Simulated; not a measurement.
**Rb$_{2}$ThF$_{6}$ single point**

input.yaml

```yaml
crystal:
  lattice:
    - [3.409791, 5.905927, 0.0]
    - [-3.409791, 5.905927, 0.0]
    - [0.0, 0.0, 3.812992]
  atoms:
    - { symbol: F, position: [0.22, 0.78, 0.5] }
    - { symbol: F, position: [0.78, 0.0, 0.5] }
    - { symbol: F, position: [0.0, 0.22, 0.5] }
    - { symbol: Rb, position: [0.3333, 0.3334, 0.5] }
    - { symbol: Rb, position: [0.6667, 0.6666, 0.5] }
    - { symbol: F, position: [0.64, 0.36, 0.0] }
    - { symbol: F, position: [0.36, 0.0, 0.0] }
    - { symbol: F, position: [0.0, 0.64, 0.0] }
    - { symbol: Th, position: [0.0, 0.0, 0.0] }
  symmetry: { tolerance: 0.0003 }
kpoints:
  mp_grid: { grid: [5, 5, 7], shift: [0, 0, 0] }
  band_path:
    path:
      - [0.0, 0.0, 0.0]
      - [0.49999993, 0.50000002, 0.0]
      - [0.33333329, 0.66666676, 0.0]
      - [0.0, 0.0, 0.0]
      - [0.0, 0.0, 0.5]
      - [0.49999993, 0.50000002, 0.5]
      - [0.33333329, 0.66666676, 0.5]
      - [0.0, 0.0, 0.5]
      - [0.49999993, 0.50000002, 0.5]
      - [0.49999993, 0.50000002, 0.0]
      - [0.33333329, 0.66666676, 0.5]
    npoints: 6
magnetization:
  spin_polarized: false
scf:
  occupations: { method: fermi_dirac }
  lower_state_search: "off"
  max_iter: 200
hamiltonian:
  pseudopotentials: { kind: paw }
  xc: pbe
basis:
  ecutwfc: 420
  fft_grid_basis: typed
output:
  forces: true
  stress: true
  eigenvalues: true
  bader: true
  populations: true
  elf: true
  write_potential: true
  volumetric_format: npy
  dos:
    e_range: [-12, 8]
    de: 0.05
    projected: { site_lists: { F: [F], Rb: [Rb], Th: [Th] } }
checkpoint:
  read: saved_state
```

The run starts from an earlier solution of this cell. 

Excerpt of what it printed:

```
Warning: the atoms were moved onto the symmetric positions of the space group found under crystal.symmetry.tolerance 3.0e-4 (fractional; no operation is sought that the atoms, as they stand in a round, miss by more than twice it, and no atom is moved by as much as it), and the run uses the moved positions.
Pseudopotentials: kind: paw
Pseudopotential: F, paw, valence charge 7, recommended cutoff 420 eV (normal), F.paw
Pseudopotential: Rb, paw, valence charge 9, recommended cutoff 420 eV (normal), Rb.paw
Pseudopotential: Th, paw, valence charge 12, recommended cutoff 420 eV (normal), Th.paw
Functional definition: PBE
  exchange = pbe_x(kappa = kappa, mu = beta*pi^2/3)
  correlation = pbe_c(beta = beta)
Crystal: 9 atoms, lattice volume = 153.572 Å³
Basis set: ecut = 420 eV, 3001 PW (Γ), exchange–correlation on 96×96×54 points (8 copies of the dense FFT grid, shifted against one another)
Bands: 45, of which v1, the nominal top of the filled ones, is band 36 counted from 1 (35 counted from 0)
Symmetry: 12 space group operations
Space group: P-62m (ITA 189), of the structure as read, at distance tolerance 1.6e-3 Å
k-points: 20 of 175 (time reversal used)
Initial density: read from a saved state, or passed on in memory by an earlier SCF of this step, an earlier step, the calling program or the single point that the run made first
Functional: x = pbe(κ = 0.804, μ = 0.2195), c = pbe(β = 0.0667)
Free energy (F): -24633.7719 eV
Harris-Foulkes:  -24633.7719 eV  (|F-HF|=6.53e-8)
Internal energy: -24633.7719 eV  (E = F + TS)
E sigma→0 (E₀):  -24633.7719 eV
Fermi energy:    6.5042 eV
--- Forces (eV/Å), atoms counted from 1 ---
  atom   1  F     -0.2243     0.0000     0.0000
  atom   2  F      0.1121     0.1942     0.0000
  atom   3  F      0.1121    -0.1942     0.0000
  atom   4  Rb     0.0000     0.0000     0.0000
  atom   5  Rb     0.0000     0.0000     0.0000
  atom   6  F      1.1423     0.0000     0.0000
  atom   7  F     -0.5712    -0.9893     0.0000
  atom   8  F     -0.5712     0.9893     0.0000
  atom   9  Th     0.0000     0.0000     0.0000
--- Stress (GPa, compression-positive) ---
       -0.9941       0.0000       0.0000
        0.0000      -0.9941       0.0000
        0.0000       0.0000       0.8016
  P = ⅓ Tr σ = -0.3955 GPa (-3.955 kbar)
--- Löwdin populations: 9 sites ---
  site symbol       q [e]
     0      F      7.4353
     1      F      7.4353
     2      F      7.4353
     3     Rb      8.1521
     4     Rb      8.1521
     5      F      7.5768
     6      F      7.5768
     7      F      7.5768
     8     Th     10.4420
  spilling = 0.0030 (of n_electrons = 72.0000)
```

Absolute energies hang on the potentials; compare differences alone.

Origin: a database entry at a rescaled volume.

Timing: the run behind this (9 atoms in its input) took 80 s (wall time) on one thread (processor not recorded). The program was a development build.
